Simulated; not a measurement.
The system is EuMg2Bi2.

```
CELL_PARAMETERS angstrom
4.77160 0.00000 0.00000
-2.38580 4.13233 0.00000
0.00000 0.00000 7.83650
ATOMIC_POSITIONS crystal
Bi 0.33333 0.66667 0.75008
Bi 0.66667 0.33333 0.24992
Eu 0.00000 0.00000 0.00000
Mg 0.33333 0.66667 0.37240
Mg 0.66667 0.33333 0.62760
```

Base run:

| Item | Value |
| --- | --- |
| Program | unnamed code |
| Functional | PBEsol |
| Potentials or basis | built-in PAW |
| Cutoff | 420 eV (not typed: the program's choice for these potentials) |
| k mesh | 7 × 7 × 4 |
| Occupations | fermi-dirac, width 0.05 eV |
| Spin | collinear spin, ferromagnetic start |
| Starting moments | [0.0, 0.0, 8.5, 0.0, 0.0] μB |

Its results: band gap on the k mesh none (metal or under the smearing width); pressure -0.5 GPa; largest force 0.223 eV/Å.

Problem. After a change of settings the same cell gave: band gap on the k mesh none (metal or under the smearing width); pressure -1.6 GPa; largest force 0.397 eV/Å. Which change was it?
A. spin from collinear spin, ferromagnetic start to collinear spin, random start; moments at the start from [0.0, 0.0, 8.5, 0.0, 0.0] to [0.0, 0.0, 2.24, 0.0, 0.0]
B. spin from collinear spin, ferromagnetic start to no spin polarisation
C. moments at the start from [0.0, 0.0, 8.5, 0.0, 0.0] to [0.0, 0.0, 7.0, 0.0, 0.0]

Solution. B.

Caveats: spin-orbit coupling is left out, which moves the levels of the heavy elements; without U or exact exchange the f levels are misplaced, which can close gaps and shift moments and volumes; the PAW data sets come from PBE, with cores solved anew for the run's functional, which leaves a small shift of forces and pressure.

Timing: 4 timed runs behind this (PBEsol single point; inputs of 5 atoms) needed 14 to 40 s of wall time each, on 2 threads of Arm Neoverse N1. Launch command: `dft run input.yaml --threads 2 --pin off --max-ram 5632MiB --backend cpu --events-out ev --progress --plain --runs-dir out`. The hosts were shared, so the times are rough. The program was a development build.
